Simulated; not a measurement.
# InP: equation of state with r2SCAN

Crystal: InP.

```
CELL_PARAMETERS angstrom
4.16811 0.00000 0.00000
-2.08406 3.60969 0.00000
0.00000 0.00000 6.83999
ATOMIC_POSITIONS crystal
In 0.33333 0.66667 0.00020
In 0.66667 0.33333 0.50020
P 0.33333 0.66667 0.37480
P 0.66667 0.33333 0.87480
```

Measurements of this composition are mostly on another form, of space group No. 216.

| Quantity | Value |
| --- | --- |
| Program | unnamed code |
| Task | equation of state |
| Functional | r2SCAN |
| Potentials or basis | all-electron LAPW, scalar-relativistic |
| Basis error allowed | 0.002 eV/atom |
| k mesh | 7 × 7 × 4 |
| Occupations | fermi-dirac, width 0.05 eV |
| Spin | no spin polarisation |

```yaml
Equilibrium_volume: 25.76 Å³/atom
Bulk_modulus_at_fixed_shape_and_positions: 68 GPa
Pressure_derivative_of_the_bulk_modulus: 4.5
```

Energy against volume, from the lowest point:
| volume (Å³/atom) | energy (meV/atom) |
| --- | --- |
| 24.184 | 22.88 |
| 24.699 | 9.96 |
| 25.213 | 2.51 |
| 25.728 | 0.00 |
| 26.242 | 1.88 |
| 26.757 | 7.69 |
| 27.272 | 17.05 |

All runs of the series together: 2.7 min on 2 threads of Arm Neoverse V1, with other jobs on the host.

Caveat: the cell was scaled at fixed shape and fractional positions, which overstates the stiffness of a crystal with free parameters, most of all of layers and chains.
